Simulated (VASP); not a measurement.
**WO3 in VASP: one cell, several levels of theory**

Aim: gap, levels, forces and stress of WO3 built on the database structure prototype, under -2.1 % equal strain in all directions at fixed geometry. Runs: PBE, r2SCAN.

The runs shown are made with VASP 6.6.1. PAW datasets, plane waves. Calculated at 0 K for a non-magnetic cell.

## (1) The cell

The cell comes from an earlier relaxation with r2SCAN in another program.

It is cubic, Pm-3m (No. 221); conventional cell a = 3.718 Å, 12.85 Å³ an atom. Near W stand 6 O at 1.86 Å; near O stand 2 W at 1.86 Å.

As a file:

```cif
data_structure
_symmetry_space_group_name_H-M 'P 1'
_symmetry_Int_Tables_number 1
_cell_length_a 3.7182
_cell_length_b 3.7182
_cell_length_c 3.7182
_cell_angle_alpha 90.000
_cell_angle_beta 90.000
_cell_angle_gamma 90.000
_cell_volume 51.41
loop_
_atom_site_label
_atom_site_type_symbol
_atom_site_fract_x
_atom_site_fract_y
_atom_site_fract_z
_atom_site_occupancy
W1 W 0.00000 0.00000 0.00000 1
O1 O 0.00000 0.00000 0.50000 1
O2 O 0.00000 0.50000 0.00000 1
O3 O 0.50000 0.00000 0.00000 1
```

## (2) PBE

File INCAR:

```
ENCUT = 520.000000
SIGMA = 0.020000
EDIFF = 1.00e-07
GGA = PE
PREC = Accurate
IBRION = -1
ISIF = 2
ISMEAR = -1
NBANDS = 24
NELM = 120
NSW = 0
LASPH = .TRUE.
LCHARG = .TRUE.
LELF = .TRUE.
LWAVE = .FALSE.
LREAL = .FALSE.
```

File KPOINTS:

```
KPOINTS created by Atomic Simulation Environment
0
Gamma
6 6 6
0 0 0
```

File KPOINTS_OPT:

```
special points
4
Reciprocal
0.0000000000 0.0000000000 0.0000000000 1
0.0000000000 0.5000000000 0.0000000000 1
0.5000000000 0.5000000000 0.0000000000 1
0.5000000000 0.5000000000 0.5000000000 1
```

File POSCAR:

```
W  O
 1.0000000000000000
     3.7182237491999999    0.0000000000000000    0.0000000000000000
     0.0000000000000000    3.7182237491999999    0.0000000000000000
     0.0000000000000000    0.0000000000000000    3.7182237491999999
 W   O
   1   3
Cartesian
  0.0000000000000000  0.0000000000000000  0.0000000000000000
  0.0000000000000000  0.0000000000000000  1.8591118745999999
  0.0000000000000000  1.8591118745999999  0.0000000000000000
  1.8591118745999999  0.0000000000000000  0.0000000000000000
```

The run uses the recommended PBE PAW datasets (32 valence electrons a neutral cell).

Launch:

```bash
$ mpirun -np 1 vasp_std
```

## (3) r2SCAN

File INCAR:

```
ENCUT = 520.000000
SIGMA = 0.010000
EDIFF = 1.00e-07
ALGO = Normal
METAGGA = R2SCAN
PREC = Accurate
IBRION = -1
ISIF = 2
ISMEAR = 0
NBANDS = 24
NELM = 120
NSW = 0
LASPH = .TRUE.
LCHARG = .TRUE.
LELF = .TRUE.
LWAVE = .FALSE.
LREAL = .FALSE.
```

KPOINTS is that of step 2.

KPOINTS_OPT is that of step 2.

POSCAR is that of step 2.

Before running it: what results should come out? Wanted: for each run, gap; pressure.

As calculated:

| level | gap (eV) | pressure (GPa) |
| --- | --- | --- |
| PBE | 0.71 | 26.39 |
| r2SCAN | 1.03 | 21.35 |

**Reading.** The gap runs from 0.71 eV (PBE) to 1.03 eV (r2SCAN). Spin-orbit coupling is left out, though the cell holds W (Z = 74); in an element this heavy it can shift bands and gaps by tenths of an eV. The pressure is highest with PBE (26.4 GPa) and lowest with r2SCAN (21.3 GPa), which orders the cells that they would relax to.

Wall time of the runs with 4 atoms in the input: PBE single point, 25 s; r2SCAN single point, 70 s. They ran on one MPI rank of Intel Xeon Platinum 8488C. This isn't a like-for-like benchmark. The hosts were shared with other jobs, which can slow a run.
